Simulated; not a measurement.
P2W:

```
CELL_PARAMETERS angstrom
4.25000 -1.58400 0.00000
4.25000 1.58400 0.00000
-3.66134 0.00000 6.50659
ATOMIC_POSITIONS crystal
W 0.15820 0.15820 0.70650
W 0.84180 0.84180 0.29350
P 0.40120 0.40120 0.60320
P 0.59880 0.59880 0.39680
P 0.86200 0.86200 0.97590
P 0.13800 0.13800 0.02410
```

| Item | Value |
| --- | --- |
| Program | unnamed code |
| Task | relaxation of cell and atoms |
| Functional | LDA |
| Potentials or basis | built-in PAW |
| Cutoff | 420 eV (not typed: the program's choice for these potentials) |
| k mesh | 9 × 9 × 4 |
| Occupations | fermi-dirac, width 0.05 eV |
| Spin | no spin polarisation |

At the start: volume 14.60 Å³/atom.

Task: How do energy, volume and symmetry change on relaxing?

Result: It ends after 7 steps and the volume is 14.22 Å³/atom (-2.6 %); space group C2/m (No. 12, to 0.05 Å).

Step by step:
```csv
step,energy change (eV),largest force (eV/Å),volume (Å³)
1,0.0000,0.1788,87.60
2,-0.0297,0.2977,84.23
3,-0.0452,0.0769,85.35
4,-0.0460,0.0347,85.32
5,-0.0461,0.0123,85.29
6,-0.0462,0.0015,85.29
7,-0.0454,0.0015,85.29
```

Final structure:
```cif
data_structure
_symmetry_space_group_name_H-M 'P 1'
_symmetry_Int_Tables_number 1
_cell_length_a 4.4920
_cell_length_b 4.4920
_cell_length_c 7.4041
_cell_angle_alpha 117.187
_cell_angle_beta 117.187
_cell_angle_gamma 40.834
_cell_volume 85.29
loop_
_atom_site_label
_atom_site_type_symbol
_atom_site_fract_x
_atom_site_fract_y
_atom_site_fract_z
_atom_site_occupancy
W1 W 0.15745 0.15745 0.70598 1
W2 W 0.84255 0.84255 0.29402 1
P1 P 0.39863 0.39863 0.60023 1
P2 P 0.60137 0.60137 0.39977 1
P3 P 0.86137 0.86137 0.97496 1
P4 P 0.13863 0.13863 0.02504 1
```

Caveat: the plane-wave basis is chosen anew once the cell has moved, so the energies of steps on either side of that aren't comparable; the PAW data sets come from PBE, with cores solved anew for the run's functional, which leaves a small shift of forces and pressure.

Cost: a run of the LDA cell relaxation behind this (6 atoms in its input) took 37 s (wall time) on 2 threads of Arm Neoverse V2, with a peak memory of 0.49 GiB. The command was `dft run input.yaml --threads 2 --pin off --max-ram 5632MiB --backend cpu --events-out ev --progress --plain --runs-dir out`. The host was shared with other jobs. The program was a development build.
